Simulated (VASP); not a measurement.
## AgI in VASP 6.6.1, single-point calculation

INCAR

```
LASPH = .TRUE.
GGA = PE
EDIFF = 1E-7
ISMEAR = -4
ISIF = 2
LWAVE = .FALSE.
ENCUT = 520
NELM = 100
NSW = 0
LREAL = .FALSE.
LCHARG = .FALSE.
NBANDS = 16
SIGMA = 0.3
PREC = High
IBRION = -1
```

KPOINTS

```
KPOINTS created by Atomic Simulation Environment
0
Gamma
8 8 8
0 0 0
```

POSCAR

```
Ag I
 1.0000000000000000
     0.0000000000000000    3.2303846720000000    3.0625565719000001
     3.0625565719000001    0.0000000000000000    3.0625565719000001
     3.0625565719000001    3.2303846720000000    0.0000000000000000
 Ag  I
   1   1
Cartesian
  0.0000000000000000  0.0000000000000000  0.0000000000000000
  3.0625565718999996  3.2303846719999991  3.0625565718999996
```

The recommended PBE PAW datasets give the neutral cell 18 valence electrons.

Command

```
mpirun -np 1 vasp_std
```

OSZICAR

```
N       E                     dE             d eps       ncg     rms          rms(c)
DAV:   1     0.912816651174E+02    0.91282E+02   -0.78671E+03  1888   0.962E+02
DAV:   2    -0.149900893247E+01   -0.92781E+02   -0.86307E+02  2304   0.198E+02
DAV:   3    -0.464069014799E+01   -0.31417E+01   -0.31349E+01  2368   0.376E+01
DAV:   4    -0.468073622970E+01   -0.40046E-01   -0.40044E-01  2816   0.410E+00
DAV:   5    -0.468120668890E+01   -0.47046E-03   -0.47046E-03  2464   0.338E-01    0.451E+00
DAV:   6    -0.458983181624E+01    0.91375E-01   -0.20280E-01  2288   0.642E+00    0.338E+00
DAV:   7    -0.458766229606E+01    0.21695E-02   -0.40320E-02  2096   0.127E+00    0.141E+00
DAV:   8    -0.458771032848E+01   -0.48032E-04   -0.32795E-03  2448   0.511E-01    0.298E-01
DAV:   9    -0.458777188088E+01   -0.61552E-04   -0.40255E-04  2312   0.233E-01    0.662E-02
DAV:  10    -0.458777100331E+01    0.87757E-06   -0.29155E-05  2512   0.679E-02    0.210E-02
DAV:  11    -0.458777983152E+01   -0.88282E-05   -0.20780E-05  2264   0.370E-02    0.167E-02
DAV:  12    -0.458777895634E+01    0.87518E-06   -0.19944E-06  2168   0.132E-02    0.101E-02
DAV:  13    -0.458777891182E+01    0.44518E-07   -0.22567E-07  2488   0.298E-03
   1 F= -.45877789E+01 E0= -.45877789E+01  d E =0.000000E+00
```

From OUTCAR

```
k-points           NKPTS =     59   k-points in BZ     NKDIM =     59   number of bands    NBANDS=     16

   NELECT =      18.0000    total number of electrons

   dimension x,y,z NGX =    36 NGY =   32 NGZ =   36
   dimension x,y,z NGXF=    40 NGYF=   40 NGZF=   40

  energy-cutoff  :      520.00
  volume of cell :       60.60
      direct lattice vectors                 reciprocal lattice vectors
     0.000000000  3.230384672  3.062556572    -0.163262290  0.154780328  0.163262290
     3.062556572  0.000000000  3.062556572     0.163262290 -0.154780328  0.163262290
     3.062556572  3.230384672  0.000000000     0.163262290  0.154780328 -0.163262290

 k-points in reciprocal lattice and weights: KPOINTS created by Atomic Simulation Env
   0.00000000  0.00000000  0.00000000       0.002
   0.12500000  0.00000000  0.00000000       0.016
   0.25000000  0.00000000  0.00000000       0.016
   0.37500000  0.00000000  0.00000000       0.016
   0.50000000  0.00000000  0.00000000       0.008
   0.12500000  0.12500000  0.00000000       0.008
   0.25000000  0.12500000  0.00000000       0.031
   0.37500000  0.12500000 -0.00000000       0.031
   ...

 E-fermi :   4.3057

 k-point     1 :       0.0000    0.0000    0.0000
  band No.  band energies     occupation
      1      -8.4747      2.00000
      2       1.1065      2.00000
      3       1.1118      2.00000
      4       1.1522      2.00000
      5       1.2021      2.00000
      6       1.2021      2.00000
      7       2.8667      2.00000
      8       2.8667      2.00000
      9       3.0354      2.00000
     10       5.1003      0.00000
     11      12.1762      0.00000
     12      12.3877      0.00000
     13      12.3877      0.00000
     14      12.8159      0.00000
     15      13.5795      0.00000
     16      13.8268      0.00000

 k-point     2 :       0.1250    0.0000    0.0000
  band No.  band energies     occupation
      1      -8.4088      2.00000
      2       0.9269      2.00000
      3       0.9876      2.00000
      4       1.0707      2.00000
      5       1.1862      2.00000
      6       1.2203      2.00000
      7       2.2587      2.00000
      8       3.1177      2.00000
      9       3.1693      2.00000
     10       5.9301      0.00000
     11      11.1730      0.00000
     12      11.7389      0.00000
     13      12.1866      0.00000
     14      12.8237      0.00000
     15      13.1229      0.00000
     16      13.3986      0.00000

 k-point     3 :       0.2500    0.0000    0.0000
  band No.  band energies     occupation
      1      -8.2402      2.00000
      2       0.4796      2.00000
      3       0.5985      2.00000
      4       0.7390      2.00000
      5       1.2472      2.00000
      6       1.2745      2.00000
      7       1.7331      2.00000
      8       3.5269      2.00000
      9       3.6253      2.00000
     10       7.1163      0.00000
     11      10.0318      0.00000
     12      10.7156      0.00000
     13      11.0721      0.00000
     14      13.1016      0.00000
     15      13.5286      0.00000
     16      13.6035      0.00000

 ...

  Total       -0.2945710     -0.5522952     -0.2945710      0.0000000      0.0000000      0.0000000
  in kB       -7.7883984    -14.6025729     -7.7883984      0.0000000      0.0000000      0.0000000
  external PRESSURE =     -10.0597899 kB  Pullay stress =       0.0000000 kB

 POSITION                                       TOTAL-FORCE (eV/Angst)
 -----------------------------------------------------------------------------------
      0.00000      0.00000      0.00000         0.000000      0.000000     -0.000000
      3.06256      3.23038      3.06256        -0.000000      0.000000      0.000000
 -----------------------------------------------------------------------------------
    total drift:                                0.000000      0.000000      0.000000

  FREE ENERGIE OF THE ION-ELECTRON SYSTEM (eV)
  ---------------------------------------------------
  free  energy   TOTEN  =        -4.5877789118 eV

  energy  without entropy=       -4.5877789118  energy(sigma->0) =       -4.58777891
```

It converged. Results: gap between bands v and c on the k mesh 0.63 eV; least direct gap on the k mesh 2.06 eV; pressure -1.0 GPa. Band v is the last that the valence electrons fill when counted band by band, and c is the next.

On sound settings PBE gives a gap of 0.63 eV on its mesh and a pressure of -1.0 GPa for the intended cell.

The run took about 44 s on one core of a shared host (Intel Xeon Platinum 8488C) and held 0.18 GiB at most.
